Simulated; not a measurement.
## BeCo (Pm-3m) on spinors, without spin–orbit coupling

```
Be Co
1.0
     0.00000    2.60600    2.60600
     2.60600    0.00000    0.00000
     0.00000    2.60600   -2.60600
Be Co
2 2
Direct
  0.00000 0.00000 0.00000
  0.50000 0.00000 0.50000
  0.50000 0.50000 0.00000
  0.00000 0.50000 0.50000
```

The geometry is a structure as deposited in COD, repeated to hold the magnetic orders, held fixed and not relaxed.

Settings: PBE, 8×11×8 k mesh, Fermi–Dirac smearing of 0.05 eV. PAW means the program on its default frozen-core files. Site moments are integrated in spheres about the atoms. Start moments (μB): Co3 0.4, Co4 0.4.

The runs use spinors without spin–orbit coupling. In the held states a penalty keeps the direction of every atom that starts with a moment, the untilted ones along z, with sizes free, and the energy is taken at the target. Energies count from the run that starts parallel.

```tsv
state	ΔF PAW (meV/atom)	largest moment, PAW (μB)	size of M, PAW (μB/cell)	directions kept
parallel moments on spinors	0.0	0.39	0.72	yes
Co4 tilted by 20° from z and held	?	0.38	0.70	yes
Co4 tilted by 50° from z and held	+1.5	0.36	?	yes
start Co3↑ Co4↓ on spinors	+3.5	0.00	0.00	no
```

Fill in "size of M, PAW (μB/cell)" for the row "Co4 tilted by 50° from z and held".

0.62.

Fill in "ΔF PAW (meV/atom)" for the row "Co4 tilted by 20° from z and held".

+0.2.

For the state «start Co3↑ Co4↓ on spinors», by PAW: The moments died out: the run ends unmagnetised.

Energy differences of a meV or two per atom are within the error of mesh and smearing.

The runs typed with the search for lower states off end where their start leads. The magnetic state is the one that this cell and start allow. It needn't be the compound's measured order, which may need a larger cell or be absent. Left out because they lost a held moment or its direction: PAW, Co4 tilted by 90° from z and held; PAW, Co4 tilted by 130° from z and held; PAW, Co4 tilted by 160° from z and held.

Timing: 4 timed runs behind this (inputs of 4 atoms) needed 17 to 32 s of wall time each, on 2 threads of Intel Xeon Platinum 8488C (Sapphire Rapids). Launch command: `dft run input.yaml --threads 2 --pin off --max-ram 6144MiB --backend cpu --events-out ev --progress --plain --runs-dir out`. The hosts were shared, and the program was a development build.
